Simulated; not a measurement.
TiSi:

```
Ti Si
1.0
     3.79895    0.00000    0.00000
     0.00000    1.80670    2.13948
     0.00000   -1.80670    2.13948
Ti Si
1 1
Direct
  0.00000 0.04484 0.04484
  0.50000 0.55666 0.55666
```

The cell comes from a database or a generator and needn't be the stable form of this composition.

Base run:

- Program: an electronic-structure code
- Functional: RPBE
- Potentials or basis: all-electron LAPW, scalar-relativistic
- Cutoff: 238 eV (chosen from the basis error)
- Basis error allowed: 0.001 eV/atom
- k mesh: 7 × 10 × 10
- Occupations: gaussian, width 0.1 eV
- Spin: no spin polarisation

Its results: band gap on the k mesh none (metal or under the smearing width); pressure 2.7 GPa; largest force 0.049 eV/Å.

Question: The run is repeated on the same cell with these changes: functional from RPBE to revPBE; occupations from gaussian, width 0.1 eV to gaussian, width 0.05 eV. What comes out?

Answer: Band gap on the k mesh none (metal or under the smearing width); pressure 2.0 GPa; largest force 0.049 eV/Å.

Wall-clock times with 2 atoms in the input: RPBE single point, 23 s; revPBE single point, 23 s. They ran on one thread of Arm Neoverse V2. This isn't a like-for-like benchmark. The hosts were shared, so the times are rough. The program was a development build.
